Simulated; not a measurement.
**SiBr4: levels and charges under dearer methods**

A database entry relaxed whole under r2SCAN at zero pressure (P2_1/c, No. 14):

```
Si Br
1.0
    10.42120    0.00000    0.00364
     0.00000    6.85458    0.00000
    -2.30539    0.00000   10.29842
Si Br
4 16
Cartesian
  1.1281 3.9214 6.6263
  5.8350 0.4941 8.8250
  6.9877 2.9332 3.6758
  2.2808 6.3605 1.4771
  0.6805 6.0041 6.0813
  6.2826 2.5768 9.3699
  7.4353 0.8505 4.2207
  1.8332 4.2778 0.9321
  2.0304 2.8886 4.9106
  7.2381 6.3158 0.2422
  6.0854 3.9660 5.3914
  0.8777 0.5387 10.0598
  -0.7340 2.9022 7.1983
  7.6972 6.3295 8.2530
  8.8499 3.9523 3.1037
  0.4186 0.5250 2.0491
  2.5316 3.8879 8.3166
  4.4315 0.4606 7.1346
  5.5842 2.9667 1.9854
  3.6843 6.3940 3.1674
```

Its volume is 36.79 Å³ an atom, +8.5 % against the entry's 33.91, a measured cell (2009, 147 K).

Single points on this cell with plane-wave PAW DFT (r2SCAN 500 eV, hybrids 420 eV; fermi-dirac occupations of width 0.020 eV; no moments): r2SCAN on a 4×4×4 Γ-centred mesh; HSE06 on a 2×4×2 Γ-centred mesh; PBE0 on a 2×4×2 Γ-centred mesh.

Task: How do gap, pressure and charges move from level to level?

Result: The runs give:

```
 level  gap (eV), or kind  pressure (GPa)  Bader charge of Si (e)  Bader charge of Br (e)
r2SCAN               4.69             0.0                   +2.68                   -0.67
 HSE06               5.39             0.2                   +2.68                   -0.67
  PBE0               6.13             0.1                   +2.68                   -0.67
```

Under r2SCAN the gap is 4.69 eV, over mesh and band path. HSE06 moves it by +0.70 eV and PBE0 by +1.44 eV; PBE0 keeps its exact exchange at long range, which widens the gap over HSE06's by 0.74 eV on their common mesh.

Caveats: the relaxation kept the start's symmetry; HSE06 is read on its mesh and at the zone's corners, PBE0 on its mesh alone; hybrid pressures are good to a few tenths of a GPa; no spin-orbit coupling, which narrows gaps of heavier elements; no dispersion correction, so weakly bound layers or chains stand too far apart and gaps read wide; pressure is positive in compression.

Time and hardware: 4 timed runs behind this (inputs of 20 atoms) took 2.9 to 21 min of wall time each, on 6 threads of Intel Xeon Platinum 8259CL (Skylake/Cascade Lake). Launch command: `dft run input.yaml --threads 6 --pin off --max-ram 14336MiB --backend cpu --events-out ev --progress --plain --runs-dir out`. The hosts were shared, and the program was a development build.
